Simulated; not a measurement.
Set up this calculation, as the native input.

- Task: single point
- Functional: PBE
- Potentials or basis: built-in PAW
- Cutoff: 420 eV (not typed: the program's choice for these potentials)
- k mesh: 7 × 7 × 7
- Occupations: gaussian, width 0.012 eV
- Spin: collinear spin, ferromagnetic start
- Starting moments: [1.0, 1.0, 1.0, 1.0, 0.0, 0.0] μB

Crystal: CaNi2.

```
Ni Ca
1.0
     0.00000    3.56266    3.56266
     3.56266    0.00000    3.56266
     3.56266    3.56266    0.00000
Ni Ca
4 2
Direct
  0.12500 0.12500 0.62500
  0.12500 0.62500 0.12500
  0.62500 0.12500 0.12500
  0.12500 0.12500 0.12500
  0.75000 0.75000 0.75000
  0.50000 0.50000 0.50000
```

The cell is a database's computed one.

One way to write it, as run:

input.yaml

```yaml
crystal:
  lattice:
    - [0.0, 3.5626648874, 3.5626648874]
    - [3.5626648874, 0.0, 3.5626648874]
    - [3.5626648874, 3.5626648874, 0.0]
  atoms:
    - { symbol: Ni, position: [0.125, 0.125, 0.625], spin: 1.0 }
    - { symbol: Ni, position: [0.125, 0.625, 0.125], spin: 1.0 }
    - { symbol: Ni, position: [0.625, 0.125, 0.125], spin: 1.0 }
    - { symbol: Ni, position: [0.125, 0.125, 0.125], spin: 1.0 }
    - { symbol: Ca, position: [0.75, 0.75, 0.75] }
    - { symbol: Ca, position: [0.5, 0.5, 0.5] }
hamiltonian:
  xc: pbe
  pseudopotentials: { kind: paw }
magnetization:
  spin_polarized: true
kpoints:
  mp_grid: { grid: [7, 7, 7] }
scf:
  occupations: { method: gaussian, width: 0.012 }
output:
  forces: true
  stress: true
  eigenvalues: true
```

Potentials or basis: built-in PAW.

Launch:

```sh
$ dft run input.yaml --threads 2 --pin off --max-ram 5632MiB --backend cpu --events-out ev --progress --plain --runs-dir out
```

Results of the run:

* Pressure: 3.0 GPa
* Band gap on the k mesh: none (metal or under the smearing width)
* Net moment: 0.60 μB per cell
* Absolute moment: 0.69 μB per cell
* Site moments: Ni +0.16; Ca -0.01 μB

It took 23 s on 2 threads of Intel(R) Xeon(R) Processor @ 2.50GHz (Skylake/Cascade Lake), with other jobs on the host, peak memory 0.56 GiB.
